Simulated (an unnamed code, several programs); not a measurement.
A 4-atom cell of GaAs (P6_3mc) from a materials database, relaxed with r2SCAN in the unnamed code (plane waves, PAW): space group P6_3mc (No. 186), hexagonal; conventional cell a = 3.995 Å, c = 6.583 Å, 22.75 Å³ an atom. Ga has 4 As at 2.45–2.46 Å; As has 4 Ga at 2.45–2.46 Å. The cell was then scaled with its shape and fractional coordinates held, which makes it stiffer than a relaxed compression. No spin polarisation and no zero-point or thermal motion.

```csv
V (Å³/atom),E (meV/atom)
21.382,20.76
22.064,4.91
22.746,0.00
24.111,16.56
```

**Question.** Pass a cubic E = c₀ + c₁u + c₂u² + c₃u³, with u = V − 22.576 Å³, through these points.

**Answer.** c₀ = 0.29, c₁ = -3.450, c₂ = 10.456, c₃ = -0.8489 (meV and Å³).

**Question.** Where is the minimum, and what bulk modulus follows?

**Answer.** dE/du = 0 at u = +0.168, so V₀ = 22.74 Å³. B = V₀ d²E/dV² = 22.74 × (2c₂ + 6c₃u) = 22.74 × 20.055 = 456 meV/Å³, and 1 meV/Å³ is 0.16022 GPa: 73 GPa. A third-order Birch-Murnaghan fit to all five points gives 22.75 Å³ and 72 GPa.

**Question.** Predict the energy and the pressure at the withheld volume, 23.429 Å³.

**Answer.** With u = +0.853: E ≈ 4.43 meV and P = −dE/dV ≈ -2.01 GPa. The run gives 4.36 meV and, from its stress, -2.00 GPa.

Timing: 5 of the runs behind this (r2SCAN single point; inputs of 4 atoms) took 7 to 8.8 s of wall time each (median 8.6 s), on 2 threads of Arm Neoverse V1. Launch command: `dft run input.yaml --threads 2 --pin off --max-ram 2764MiB --backend cpu --events-out ev --progress --plain --runs-dir out`. The hosts were shared, so the times are rough. The unnamed code was a development build.
